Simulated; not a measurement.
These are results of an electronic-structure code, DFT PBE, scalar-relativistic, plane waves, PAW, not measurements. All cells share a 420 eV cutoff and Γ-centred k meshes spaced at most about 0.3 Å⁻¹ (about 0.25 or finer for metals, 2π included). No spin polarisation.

Each guess is relaxed in cell and atoms at zero pressure, on a coarse mesh first where it starts far from rest and then on a converged one. The steps can't lower the symmetry of the start, but it can rise. Energies are static (0 K, no zero-point motion).

This guess for B₃Ru₂ isn't its lowest structure:

```xyz
5
Lattice="2.2545 -2.7484 0.0000 2.2545 2.7484 0.0000 0.0000 0.0000 4.2771" Properties=species:S:1:pos:R:3 pbc="T T T"
B     2.2545    0.0000    0.0000
B     0.7130    0.0000    0.0000
B     3.7959    0.0000    0.0000
Ru    1.0543    0.0000    2.1386
Ru    3.4546    0.0000    2.1386
```

Problem. What does it relax into?

Solution. Cmmm at 10.6 Å³/atom → Cmmm at 11.5 Å³/atom. Conventional cell: a = 5.235 Å, b = 5.566 Å, c = 3.944 Å. B on a site of symmetry mmm is surrounded by 2 B at 1.74 Å and 4 Ru at 2.29 Å; around B on a site of symmetry 2mm lie 2 B at 1.74–1.75 Å and 2 Ru at 2.05 Å; Ru is surrounded by 2 B at 2.05 Å, 2 B at 2.29 Å and 1 Ru at 2.34 Å.

```
CELL_PARAMETERS angstrom
2.61773 -2.78284 0.00000
2.61773 2.78284 0.00000
0.00000 0.00000 3.94434
ATOMIC_POSITIONS crystal
B 0.50000 0.50000 0.00000
B 0.16717 0.16717 0.00000
B 0.83283 0.83283 0.00000
Ru 0.27688 0.27688 0.50000
Ru 0.72312 0.72312 0.50000
```

Problem. Compare it with the lowest B₃Ru₂ structure at this level.

Solution. It lies 0.96 eV/atom above the lowest of the 7 forms computed, a structure that the Crystallography Open Database (COD) lists. Space group P6_3/mmc (No. 194), hexagonal, a = 2.919 Å, c = 12.816 Å. B on a site of symmetry 3m is surrounded by 3 B at 1.86 Å and 4 Ru at 2.18–2.19 Å; around B on a site of symmetry -6m2 lie 6 Ru at 2.20 Å; around Ru lie 7 B at 2.18–2.20 Å. That form has 9.5 Å³/atom and no gap on its mesh, nor has the guess's end. Counting B atoms around Ru (those within 1.25 times the shortest such distance or 1.15 times the sum of covalent radii; a plus sign parts nearer from farther groups), the guess's end has Ru 2+2 and the lowest form has Ru 7. The guess's end holds B–B chains (shortest 1.74 Å); the lowest form holds B–B nets (shortest 1.86 Å).

Some candidate types were left out of the draw beforehand, so a known form may be missing.
